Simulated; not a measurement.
# LiPF6: energy from the work of forces and stress

```
CELL_PARAMETERS angstrom
2.40126 1.38637 4.15377
-2.40126 1.38637 4.15377
0.00000 -2.77274 4.15377
ATOMIC_POSITIONS crystal
Li 0.50000 0.50000 0.50000
P 0.00000 0.00000 0.00000
F 0.67392 0.88306 0.21863
F 0.88306 0.21863 0.67392
F 0.21863 0.67392 0.88306
F 0.11694 0.78137 0.32608
F 0.78137 0.32608 0.11694
F 0.32608 0.11694 0.78137
```

The calculation used DFT PBE, scalar-relativistic, plane waves, PAW.

Cutoff 420 eV; k points 6×6×6 on the computed 8-atom cell (Γ-centred); Gaussian smearing, width 0.02 eV; no spin polarisation.

At the start the stress (GPa, compression positive, xx yy zz yz xz xy) is 6.67 6.67 7.05 0.00 0.00 0.00 and the forces (eV/Å) are Li1 (0.00, 0.00, 0.00); P2 (0.00, 0.00, 0.00); F3 (-0.18, -0.30, -0.23); F4 (-0.17, 0.30, -0.23); F5 (0.35, 0.00, -0.23); F6 (0.17, -0.30, 0.23); F7 (-0.35, 0.00, 0.23); F8 (0.18, 0.30, 0.23). Each variant moves atoms by u and then strains the cell by ε, so an atom ends at (r + u)(1 + ε); shears are tensor components, each standing twice in ε. The starting volume is 82.97 Å³.

Variant 1: strain (xx yy zz yz xz xy, %) 5.19 3.06 3.65 -1.88 -1.13 -3.00, moves (Å) Li1 (0.038, 0.026, 0.025); P2 (0.006, -0.001, -0.021); F3 (-0.005, -0.018, 0.012); F4 (-0.010, 0.006, 0.020); F5 (0.017, 0.014, -0.021); F6 (-0.017, 0.005, -0.021); F7 (-0.024, -0.023, 0.006); F8 (-0.006, -0.009, 0.000). There the stress is -9.74 -4.76 -5.43 4.12 2.97 3.44 GPa and the forces (eV/Å) are Li1 (-0.01, -0.03, -0.11); P2 (-0.21, -0.02, 0.74); F3 (-0.12, 0.47, -0.09); F4 (1.08, -1.36, 0.67); F5 (-1.68, 0.03, 1.03); F6 (-0.75, 1.17, -0.80); F7 (1.54, 0.02, -1.13); F8 (0.15, -0.28, -0.30).

Variant 2: no strain, moves (Å) F4 (-0.354, -0.106, -0.064). There the stress is 0.58 8.05 5.85 -0.56 -3.04 2.00 GPa and the forces (eV/Å) are Li1 (-0.47, 0.29, -0.46); P2 (-1.52, -0.29, -0.51); F3 (0.00, -0.32, -0.18); F4 (3.39, -0.04, 1.44); F5 (-1.02, 0.42, -0.22); F6 (0.18, -0.24, 0.23); F7 (-0.13, -0.06, 0.55); F8 (-0.42, 0.23, -0.86).

Variant 3: strain (xx yy zz yz xz xy, %) -1.51 -1.51 -4.51 0.00 0.00 0.00, moves (Å) F3 (-0.167, 0.036, 0.030); F4 (0.115, 0.126, 0.030); F5 (0.052, -0.162, 0.030); F6 (-0.115, -0.126, -0.030); F7 (-0.052, 0.162, -0.030); F8 (0.167, -0.036, -0.030). There the stress is 10.28 10.28 25.07 0.00 0.00 0.00 GPa and the forces (eV/Å) are Li1 (0.00, 0.00, 0.00); P2 (0.00, 0.00, 0.00); F3 (-0.18, -0.66, -1.65); F4 (-0.48, 0.49, -1.65); F5 (0.66, 0.17, -1.65); F6 (0.48, -0.49, 1.65); F7 (-0.66, -0.17, 1.65); F8 (0.18, 0.66, 1.65).

Variant 4: no strain, moves (Å) F7 (-0.057, 0.190, 0.106). There the stress is 3.26 5.68 3.84 -1.43 2.92 2.71 GPa and the forces (eV/Å) are Li1 (0.08, 0.02, -0.07); P2 (-0.70, 0.70, 0.76); F3 (-0.58, 0.01, 0.53); F4 (-0.16, 0.21, -0.34); F5 (0.29, 0.01, -0.12); F6 (-0.44, -0.18, 0.21); F7 (0.88, -1.31, -1.13); F8 (0.64, 0.54, 0.17).

Question: Estimate each change of free energy from forces and stresses by the trapezoid rule along the path (r + tu)(1 + tε), t from 0 to 1, and compare with the computed change.

Answer: The derivative of the energy along the path is −F·u(1 + tε) for the atoms and −V σ(1 + tε)⁻¹ : ε for the cell, with F, σ and V taken at t (σ positive in compression; 1 eV/Å³ = 160.2 GPa). Averaging t = 0 and t = 1 gives, in meV per atom:
| variant | work on atoms | work on cell | sum | computed |
| --- | --- | --- | --- | --- |
| 1 | 5.4 | 17.5 | 22.9 | 30.6 |
| 2 | 77.7 | 0.0 | 77.7 | 82.5 |
| 3 | 10.9 | 61.8 | 72.6 | 71.9 |
| 4 | 23.4 | 0.0 | 23.4 | 24.7 |

The rule is exact for a quadratic energy surface and overshoots a term ct³ by c/2, so the difference between the last two columns measures the net anharmonic part along the path (terms of opposite sign can cancel, and the finite basis adds a little): 1 to 25 % here.

Cost: 5 runs of about 2.6 core-minutes in all, on Intel Xeon Processor @ 2.70GHz (shared hosts).